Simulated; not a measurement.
**K3NaSe2O8: a single-point run**

The task is a single point on K3NaSe2O8 that gives the gradients at the nuclei.

Program: an electronic-structure code. Level of theory: DFT, PBE, plane-wave PAW, default files, scalar-relativistic. These are calculated values, not measurements.

1 further run of the same task is left out (it didn't finish).

## (1) The starting structure

Symmetry: P-3m1, No. 164, trigonal system. The conventional cell has a = 5.814 Å, b = 5.814 Å, c = 7.456 Å, α = 90.00°, β = 90.00°, γ = 120.00°. K (site symmetry -3m) has 6 O at 2.89 Å as nearest neighbours. K (site symmetry 3m) is surrounded by 7 O at 2.54 to 2.92 Å. Na (site symmetry -3m) is surrounded by 6 O at 2.33 Å. Se (site symmetry 3m) has 4 O at 1.64 to 1.66 Å as nearest neighbours. O (site symmetry m) has 1 Se at 1.66 Å and 1 Na at 2.33 Å as nearest neighbours. Around O (site symmetry 3m) lie 1 Se at 1.64 Å.

Structure file:

```cif
data_structure
_symmetry_space_group_name_H-M 'P-3m1'
_symmetry_Int_Tables_number 164
_cell_length_a 5.8141
_cell_length_b 5.8141
_cell_length_c 7.4564
_cell_angle_alpha 90.000
_cell_angle_beta 90.000
_cell_angle_gamma 120.000
_cell_volume 218.29
loop_
_atom_site_label
_atom_site_type_symbol
_atom_site_symmetry_multiplicity
_atom_site_Wyckoff_symbol
_atom_site_fract_x
_atom_site_fract_y
_atom_site_fract_z
_atom_site_occupancy
K1 K 1 b 0.00000 0.00000 0.50000 1
K2 K 2 d 0.66667 0.33333 0.16124 1
Na1 Na 1 a 0.00000 0.00000 0.00000 1
Se1 Se 2 d 0.66667 0.33333 0.72144 1
O1 O 6 i 0.35933 0.17967 0.80236 1
O2 O 2 d 0.33333 0.66667 0.49787 1
```

## (2) Running it

input.yaml

```yaml
crystal:
  lattice:
    - [5.8141035613, 0.0, 0.0]
    - [-2.9070517807, 5.0351613844, 0.0]
    - [0.0, 0.0, 7.4564252]
  atoms:
    - { symbol: K, position: [0.0, 0.0, 0.5] }
    - { symbol: K, position: [0.6666666667, 0.3333333333, 0.16124485] }
    - { symbol: K, position: [0.3333333333, 0.6666666667, 0.83875515] }
    - { symbol: Na, position: [0.0, 0.0, 0.0] }
    - { symbol: Se, position: [0.6666666667, 0.3333333333, 0.72143501] }
    - { symbol: Se, position: [0.3333333333, 0.6666666667, 0.27856499] }
    - { symbol: O, position: [0.35933222, 0.17966611, 0.80235546] }
    - { symbol: O, position: [0.82033389, 0.17966611, 0.80235546] }
    - { symbol: O, position: [0.82033389, 0.64066778, 0.80235546] }
    - { symbol: O, position: [0.17966611, 0.82033389, 0.19764454] }
    - { symbol: O, position: [0.64066778, 0.82033389, 0.19764454] }
    - { symbol: O, position: [0.17966611, 0.35933222, 0.19764454] }
    - { symbol: O, position: [0.3333333333, 0.6666666667, 0.49787432] }
    - { symbol: O, position: [0.6666666667, 0.3333333333, 0.50212568] }
kpoints:
  mp_grid: { grid: [5, 5, 4] }
scf:
  occupations: { method: fermi_dirac, width: 0.02 }
  max_iter: 75
hamiltonian:
  xc: pbe
  pseudopotentials: { kind: paw }
output:
  forces: true
  stress: true
  populations: true
  efg:
    quadrupole_moments_barn: { K: 0.0603, Na: 0.104, O: -0.02558 }
    contact_densities: true
basis:
  ecutwfc: 30
```

Started as:

```sh
$ dft run input.yaml --threads 1 --pin off --max-ram 2560MiB --backend cpu --events-out ev --progress --plain --runs-dir out
```

What happens when this is run?

The run converged and reported no error, with warnings (cutoff below recommended). It gives a pressure of -1249 GPa and a largest force of 344.9 eV/Å, which is large.

The suspect setting: basis.ecutwfc is 30. The cutoff lies far under what these potentials need. The potentials' recommended cutoff is 420 eV.

To check: delete basis.ecutwfc (the default then holds).

Run times: of two timed runs behind this (inputs of 14 atoms), the shorter took 3.5 s of wall time and the longer 25 s, on one thread of Arm Neoverse V1. The hosts were shared, so the times are rough. The program was a development build.
